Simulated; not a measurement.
## A vibration from a frozen displacement in AlGaN$_{2}$

Computed with DFT LDA, scalar-relativistic, plane waves, PAW. Settings: plane waves to 420 eV, k-mesh 8×8×6 (Γ-centred), Gaussian smearing 0.05 eV. No spin polarisation. Energies are free energies at this smearing, counted from the undisturbed cell; pressure is positive in compression.

Reference structure (relaxed at this level; it needn't be the usual structure):

```yaml
crystal:
  lattice:
    - [3.11529, 0.00000, 0.00000]
    - [0.00000, 3.11529, 0.00000]
    - [0.00000, 0.00000, 4.38433]
  atoms:
    - { symbol: Al, position: [0.50000, 0.50000, 0.50000] }
    - { symbol: Ga, position: [0.00000, 0.00000, 0.00000] }
    - { symbol: N, position: [0.50000, 0.00000, 0.74005] }
    - { symbol: N, position: [0.00000, 0.50000, 0.25995] }
```

Atom 3 (N) is moved by x along the Cartesian unit vector (0.707, 0.707, 0.000); the cell and all other atoms stay fixed. The cell's volume is 42.55 Å³; the moved atoms weigh 14.007 u together and the others 110.712 u. Some rows repeat others by symmetry and weren't run.

```
  x (Å)  ΔE (meV/cell) total force on the moved atoms along the move (eV/Å) pressure (GPa)
-0.3000         717.79                                                4.6003          5.6359
-0.2700         585.68                                                4.2035          4.6015
-0.2400         465.78                                                3.7869          3.6611
-0.2100         358.65                                                3.3524          2.8196
-0.1800         264.80                                                2.9023          2.0815
-0.1500         184.65                                                2.4389          1.4504
-0.1200         118.57                                                1.9645          0.9295
-0.0900          66.87                                                1.4811          0.5216
-0.0600          29.78                                                0.9912          0.2287
 0.0000           0.00                                                0.0000         -0.0066
 0.0600          29.78                                               -0.9912          0.2287
 0.0900          66.87                                               -1.4811          0.5216
 0.1200         118.57                                               -1.9645          0.9295
 0.1500         184.65                                               -2.4389          1.4504
 0.1800         264.80                                               -2.9023          2.0815
 0.2100         358.65                                               -3.3524          2.8196
 0.2400         465.78                                               -3.7869          3.6611
 0.2700         585.68                                               -4.2035          4.6015
 0.3000         717.79                                               -4.6003          5.6359
```

What frequency belongs to this motion?

The force constant is k = −dF/dx = 16.519 eV/Å², from the parabola through x = -0.0600, 0 and 0.0600. In every cell the moved atoms swing against the rest, so the mass is μ = m₁m₂/(m₁ + m₂) = 12.434 u, and ν̃ = 521.5 cm⁻¹ × √(|k|/μ) = 601 cm⁻¹. The pattern needn't be a normal mode: ν̃² is then a weighted mean of the squared nonzero frequencies at the zone centre of this cell, taken without macroscopic field, so it lies between the lowest and the highest of them.

How far does the harmonic law reach?

At x = -0.300 Å, kx²/2 = 743.36 meV against the computed 717.79 meV (-3.4 %): the well is still close to harmonic there.

The pressure changes with x². What does that say about the frequency under compression?

With E = k(V)x²/2, k ∝ V^(−2γ) and x scaling with the cell as V^(1/3), P − P0 = −∂E/∂V = (2γ − 2/3) ΔE/V. At x = 0.0900 Å, V(P − P0) = 42.55 × 0.52816 / 160.2 eV = 140.27 meV and ΔE = 66.87 meV, so γ = 1/3 + V(P − P0)/(2ΔE) = 1.38. This is the Grüneisen parameter of the motion under uniform scaling of the cell: shrinking the cell evenly by 1 % in volume raises the frequency by about 1.38 %.

Cost: 10 runs of about 1.6 core-minutes in all, on Intel Xeon Platinum 8488C (Sapphire Rapids) (shared hosts).

The stiffness at 601 cm⁻¹ reflects a light nitrogen atom held by short, strongly polar covalent bonds, and the value falls in the region of the transverse optical modes of the parent nitrides. In this ordered zinc-blende-type cell, nitrogen moves towards one Al and one Ga neighbour while receding from another of each. The odd terms of the energy therefore cancel by symmetry, although the individual bonds are anharmonic.

That anharmonicity surfaces in the pressure, which rises for either sign of the displacement: the shortened bonds probably push outward more than the lengthened ones pull inward. The same asymmetry, combined with the sideways part of each bond's motion, may also cause the slight softening at large amplitude. The positive Grüneisen parameter of 1.38 fits such stretching-dominated motion, but doesn't carry over to the bond-bending acoustic modes, which can soften under compression in tetrahedral semiconductors. Because the path runs diagonally between the Al and Ga bond planes, its force constant averages two inequivalent in-plane stiffnesses and can't show which cation binds nitrogen more rigidly.
